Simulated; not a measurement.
Input file of a DFT run on Gd2CuO4 with the program:

```yaml
crystal:
  lattice:
    - [-1.9669191179, 1.9669191179, 6.0264588277]
    - [1.9669191179, -1.9669191179, 6.0264588277]
    - [1.9669191179, 1.9669191179, -6.0264588277]
  atoms:
    - { symbol: Gd, position: [0.3489788452, 0.3489788452, 0.0], spin: 7.46 }
    - { symbol: Gd, position: [0.6510211496, 0.6510211496, 0.0], spin: -7.46 }
    - { symbol: Cu, position: [3.77e-08, 3.77e-08, 0.0], spin: 0.05 }
    - { symbol: O, position: [0.7499999864, 0.2499999864, 0.5] }
    - { symbol: O, position: [0.2499999864, 0.7499999864, 0.5] }
    - { symbol: O, position: [0.4999999974, -2.6e-09, 0.5] }
    - { symbol: O, position: [-2.6e-09, 0.4999999974, 0.5] }
basis:
  ecutwfc: 420
  ecutrho_ratio: 4
kpoints:
  mp_grid: { grid: [10, 10, 10] }
hamiltonian:
  xc: pbe
scf:
  occupations: { method: gaussian, width: 0.05 }
output:
  forces: true
  stress: true
  eigenvalues: true
  populations: true
magnetization:
  spin_polarized: true
relax:
  f_tol: 0.01
  max_steps: 40
  cell: { stress_tol: 0.1, fix: [volume] }
```

Launched as:
```sh
dft run input.yaml --threads 4 --pin off --max-ram 8192MiB --backend cpu --events-out ev --progress --plain --runs-dir out
```

The chain of runs began from a cell as deposited in COD, expanded in volume.

Question: Before reading the output: what should come out?

Answer: Energy lowered by 0.3 meV/atom, pressure -2.6 GPa, gap on the mesh zero (metallic), site spin moments Gd 6.79, -6.79 μB (PBE, scalar-relativistic).

What the program printed, in part:

```
Gd: projections on atomic orbitals take those of the free atom [Kr 4d10] 4f7 5s2 5p6 5d1 6s2, of charge +0.00 (hamiltonian.pseudopotentials.projection_atoms); the dataset's partial waves leave at most 2.5e-4 of an orbital's norm unspanned inside its sphere
Pseudopotentials: kind: paw
Pseudopotential: Gd, paw, valence charge 18, recommended cutoff 420 eV (normal), Gd.paw
Pseudopotential: Cu, paw, valence charge 19, recommended cutoff 420 eV (normal), Cu.paw
Pseudopotential: O, paw, valence charge 6, recommended cutoff 420 eV (normal), O.paw
Crystal: 7 atoms, lattice volume = 93.260 Å³
Basis set: ecut = 420 eV, 1833 PW (Γ), FFT grids on a1+a3, a2+a3, a3, exchange–correlation on 54×54×90 points (8 copies of the dense FFT grid, shifted against one another)
Bands: 57, of which v1, the nominal top of the filled ones, is band 40 counted from 1 (39 counted from 0)
Symmetry: 8 space group operations
Space group: I4mm (ITA 107), of the structure as read, at distance tolerance 4.5e-5 Å
Magnetic group: BNS 107.227 (UNI 887), of the structure as read, at distance tolerance 4.5e-5 Å
k-points: 102 of 1000 (time reversal used)
Initial density: superposition of atomic densities (chi_scale 0.1, normalization cell, long waves kept (reshape's long-wave potential 0.04 eV rms))
Starting moments: Σ|m| = 14.97 μB on 3 of 7 sites
Initial wavefunctions: pseudopotential atomic-orbital guess
Functional: x = pbe(κ = 0.804, μ = 0.21951), c = pbe(β = 0.06672)
```

SCF trace (energy estimate counted from the last row; the run made several SCF loops, for ionic steps, more bands or searches for a lower state, numbered loop.iteration):
| iteration | ΔE (eV) | density residual (eV) | M (μB) |
| --- | --- | --- | --- |
| 1.1 | -4.170 | 5.37e1 | 0.008 |
| 1.2 | -2.029 | 7.84e0 | 0.001 |
| 1.3 | -0.122 | 2.48e0 | 0.003 |
| 1.4 | 0.166 | 1.05e0 | 0.002 |
| 1.5 | 0.061 | 1.24e-1 | 0.001 |
| 1.6 | -1.9e-04 | 4.01e-2 | 0.001 |
| 1.7 | 7.2e-04 | 7.02e-3 | 0.001 |
| 1.8 | 2.1e-03 | 1.33e-3 | 0.001 |
| 1.9 | 1.9e-03 | 6.44e-5 | 0.000 |
| 1.10 | 1.9e-03 | 1.81e-5 | 0.000 |
| 1.11 | 1.9e-03 | 4.82e-6 | 0.000 |
| 1.12 | 1.9e-03 | 8.79e-7 | 0.000 |
| 1.13 | 1.9e-03 | 1.52e-7 | 0.000 |
| … | … | … | … |
| 5.3 | 0.000 | 2.26e-8 | 0.000 |
| 5.4 | 0.000 | 1.43e-9 | 0.000 |
| 5.5 | 0.000 | 5.94e-10 | 0.000 |
| 5.6 | 0.000 | 4.53e-11 | 0.000 |

```
SCF converged after 6 iterations
Magnetization: 0.0000 μB (39.5000 up, 39.5000 down)
Absolute magnetization: 13.9622 μB (∫|ρ↑−ρ↓|, with the PAW one-centre terms)
Per-site moments (μB) at R_I (Å): [(6.78876, 0.94730), (-6.78876, 0.94730), (0.00000, 0.81023), (0.00000, 0.94730), (0.00000, 0.94730), (0.00000, 0.81023), (0.00000, 0.81023)]
Free energy (F): -27567.776669 eV
E sigma→0 (E₀):  -27567.776029 eV
Entropy (-TS):   -0.001280 eV (-0.183 meV/atom)
Fermi energy:    11.747928 eV
--- Per-component energies (eV) ---
  E_band       = -354.697404
  E_kinetic    = 1803.776599
  E_local      = -9884.075740  (includes V_loc(G=0)·N_el)
  E_nonlocal   = 1159.903222
  E_hartree    = 4182.334675
  E_xc         = -853.541282
  E_vxc        = -1000.993030  (∫ρ·V_xc dr)
  E_paw        = -15191.665572  (= ΣΔE_a)
  E_vpaw       = -797.988035  (= ΣTr[D̂ρ^β])
  E_aug_tail   = 0.009931  (compensation charges beyond the density's cutoff)
  E_ewald      = -8784.517222
  E_smearing   = -0.001280  (= −TS)
--- Forces (eV/Å), atoms counted from 1 ---
  atom   1  Gd     0.00000000     0.00000000    -0.00241145
  atom   2  Gd     0.00000000     0.00000000     0.00241133
  atom   3  Cu     0.00000000     0.00000000    -0.00000063
  atom   4  O      0.00000000     0.00000000    -0.00000036
  atom   5  O      0.00000000     0.00000000    -0.00000036
  atom   6  O      0.00000000     0.00000000     0.00000074
  atom   7  O      0.00000000     0.00000000     0.00000074
--- Stress (GPa, compression-positive) ---
       -2.588728       0.000000       0.000000
        0.000000      -2.588728       0.000000
        0.000000       0.000000      -2.573505
  P = ⅓ Tr σ = -2.5837 GPa (-25.837 kbar)
--- Relaxed structure (4 steps of the walk, 3 accepted, 1 SCFs on fresh bases) ---
  F+E_penalty+E_count = -27567.77666935 eV   max|allowed force component| = 2.411e-3 eV/Å   (the final SCF, on the basis selected at the relaxed cell)
  cell:  # Å, volume = 93.2600 Å³
    - [-1.96420, 1.96420, 6.04316]
    - [1.96420, -1.96420, 6.04316]
    - [1.96420, 1.96420, -6.04316]
  atoms:
    - { symbol: Gd, position: [0.34845, 0.34845, 0.00000] }
    - { symbol: Gd, position: [0.65155, 0.65155, 0.00000] }
    - { symbol: Cu, position: [0.00000, 0.00000, 0.00000] }
    - { symbol: O, position: [0.75000, 0.25000, 0.5] }
    - { symbol: O, position: [0.25000, 0.75000, 0.5] }
    - { symbol: O, position: [0.50000, 0.00000, 0.5] }
    - { symbol: O, position: [0.00000, 0.50000, 0.5] }
--- Löwdin populations: 7 sites ---
  site symbol       q [e]    m [muB]
     0     Gd     17.0451     6.9457
     1     Gd     17.0451    -6.9457
     2     Cu     17.9434     0.0000
     3      O      6.5862     0.0000
     4      O      6.5862     0.0000
     5      O      6.7870     0.0000
     6      O      6.7870     0.0000
```

Cost: 3.5 min on 4 threads of Arm Neoverse V1 (shared host), peak memory 1.1 GiB.

Without a U the 4f levels of Gd lie too near the Fermi level, so their share of the states there, and what hangs on it, is overstated. Spin–orbit coupling, which matters for such heavy elements, is left out. Site moments are of spin, integrated over atomic spheres.
